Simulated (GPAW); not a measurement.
Crystal: BaF2.

```
Ba F
1.0
     4.45539    0.00000    0.00000
    -2.22770    3.85848    0.00000
     0.00000    0.00000    6.21667
Ba F
2 4
Direct
  0.66667 0.33333 0.75000
  0.33333 0.66667 0.25000
  0.33333 0.66667 0.75000
  0.66667 0.33333 0.25000
  0.00000 0.00000 0.00000
  0.00000 0.00000 0.50000
```

The cell comes from a database or a generator and needn't be the stable form of this composition.

Base run:

```yaml
Program: GPAW 26.7.0
Functional: r2SCAN
Potentials_or_basis: GPAW PAW data sets (gpaw-data 1.2.1)
Cutoff: 800 eV
Basis: pw
k_mesh: 5 × 5 × 3
Occupations: fermi-dirac, width 0.05 eV
Spin: no spin polarisation
```

Its results: band gap on the k mesh 6.76 eV, direct; pressure -3.8 GPa.

**Question.** The run is repeated on the same cell with these changes: functional from r2SCAN to LDA; potentials or basis from GPAW PAW data sets (gpaw-data 1.2.1) to the program's PAW data sets (release 1.2.1) made for this functional. What comes out?

**Answer.** Band gap on the k mesh 5.65 eV, direct; pressure -8.1 GPa.

Caveats: spin-orbit coupling is left out, which moves the levels of the heavy elements; the PAW data sets were made with another functional, which shifts forces and pressure a little (some runs); the mesh misses the band edges, which the band path finds closer together (some runs).

Not every run made on this cell is shown here.

Wall time of the runs with 6 atoms in the input: r2SCAN band structure, 3.5 min on 4 MPI ranks of Arm Neoverse V1; LDA band structure, 4 min on one thread of Arm Neoverse V2. Each time covers all that its run computed. The hosts were shared with other jobs, which can slow a run.
